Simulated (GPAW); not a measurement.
# Al2O3 in GPAW: the effect of functional

Al2O3:

```
Al O
1.0
     2.39880    1.38495    4.46271
    -2.39880    1.38495    4.46271
     0.00000   -2.76990    4.46271
Al O
4 6
Direct
  0.69320 0.69320 0.69320
  0.30680 0.30680 0.30680
  0.50000 0.50000 0.50000
  0.00000 0.00000 0.00000
  0.10797 0.39604 0.72036
  0.27964 0.89203 0.60396
  0.60396 0.27964 0.89203
  0.39604 0.72036 0.10797
  0.72036 0.10797 0.39604
  0.89203 0.60396 0.27964
```

Measurements of this composition are mostly on another form, of space group No. 167.

Alike in all runs:

| Property | Result |
| --- | --- |
| Program | GPAW 26.7.0 |
| Task | band structure |
| Cutoff | 800 eV |
| Basis | pw |
| k mesh | 5 × 5 × 5 |
| Occupations | fermi-dirac, width 0.05 eV |
| Spin | no spin polarisation |

```csv
functional,potentials or basis,gap on the mesh (eV),pressure (GPa),largest force (eV/Å)
RPBE,the program's PAW data sets (release 1.2.1) made for this functional,6.21,15.4,0.45
revPBE,the program's PAW data sets (release 1.2.1) made for this functional,?,?,?
BLYP,PAW data sets generated in the run's folder for this functional,6.33,13.0,0.27
```

Question: What does the run with functional revPBE give?

Answer: gap on the mesh 6.18 eV; pressure 14.2 GPa; largest force 0.42 eV/Å.

Wall time of the runs with 10 atoms in the input: BLYP band structure, 4.2 min; revPBE band structure, 5.1 min; RPBE band structure, 5.1 min. They ran on one thread of Arm Neoverse V2. The times give a sense of scale, and aren't a controlled comparison. The hosts were shared with other jobs.
